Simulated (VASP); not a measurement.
Runs of VASP 6.6.1 on FeI2. The structure is trigonal, space group P-3m1 (No. 164). The conventional cell has a = 4.040 Å, b = 4.040 Å, c = 6.750 Å, α = 90.00°, β = 90.00°, γ = 120.00°. I (site symmetry 3m) is surrounded by 3 Fe at 2.88 Å. Fe (site symmetry -3m) has 6 I at 2.88 Å as nearest neighbours. 

| task | level | smearing | pressure (GPa) | moment (μB) | largest force (eV/Å) |
| --- | --- | --- | --- | --- | --- |
| band structure | MS2 | fermi-dirac 0.05 eV | -2.1 | 4.00 | 0.72 |
| band structure | revTPSS | fermi-dirac 0.05 eV | -2.1 | 4.00 | (b) |
| band structure | TPSS | fermi-dirac 0.05 eV | -1.4 | 4.00 | 0.57 |
| single point | PBE | gaussian 0.012 eV | (a) | 4.00 | 0.59 |

Alike in all rows: potentials or basis VASP PAW PBE potentials, release 64 (I, Fe); spin collinear, ferromagnetic start; cell as given; k mesh 8 × 8 × 4; cutoff (eV) 520.

Question: Estimate the missing entries.

Answer: (a) -1.2; (b) 0.64.

Caveats: the cell's inner coordinates are idealised or old, which leaves forces on the atoms; the PAW data sets were made with another functional, which shifts forces and pressure a little (some runs); this functional lacks dispersion, which binds the layers, so the pressure and a relaxed spacing across them are unreliable (some runs).

Wall-clock times with 3 atoms in the input: PBE single point, 61 s; MS2 band structure, 7.9 min; revTPSS band structure, 10 min; TPSS band structure, 14 min. They ran on one MPI rank of Intel Xeon 6975P-C (Granite Rapids). Launch command: `mpirun -np 1 vasp_std > vasp.out`. The times give a sense of scale, and aren't a controlled comparison. The hosts were shared with other jobs, which can slow a run.
